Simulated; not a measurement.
A run of the program:

File input:

```
crystal:
  lattice:
    - [3.053, 0.0, 0.0]
    - [0.0, 3.053, 0.0]
    - [0.0, 0.0, 3.389]
  atoms:
    - { symbol: Ta, position: [0.5, 0.5, 0.5] }
    - { symbol: Ru, position: [0.0, 0.0, 0.0] }
hamiltonian:
  xc: hse06
  pseudopotentials: { kind: paw }
kpoints:
  mp_grid: { grid: [5, 5, 4] }
  band_path:
    path:
      - [[0.0, 0.0, 0.0], [0.0, 0.5, 0.0], [0.5, 0.5, 0.0], [0.0, 0.0, 0.0], [0.0, 0.0, 0.5], [0.0, 0.5, 0.5], [0.5, 0.5, 0.5], [0.0, 0.0, 0.5]]
      - [[0.0, 0.5, 0.0], [0.0, 0.5, 0.5]]
      - [[0.5, 0.5, 0.0], [0.5, 0.5, 0.5]]
    npoints: 4
scf:
  occupations: { method: fermi_dirac, width: 0.05 }
  n_extra_bands: 6
output:
  forces: true
  stress: true
  eigenvalues: true
  fatbands: false
```

Hardware: 1 × NVIDIA H100 80GB HBM3 with 2 threads of AMD EPYC 7R13 Processor (Zen 3), on a shared host.

**Question.** How long does it take, and how much memory?

**Answer.** Run time: 33 s on 1 × NVIDIA H100 80GB HBM3 with 2 threads of AMD EPYC 7R13 Processor (Zen 3), with other jobs on the host, peak memory 1.8 GiB. Counts: scf iterations 20, plane waves 643, k points 18, bands 21.
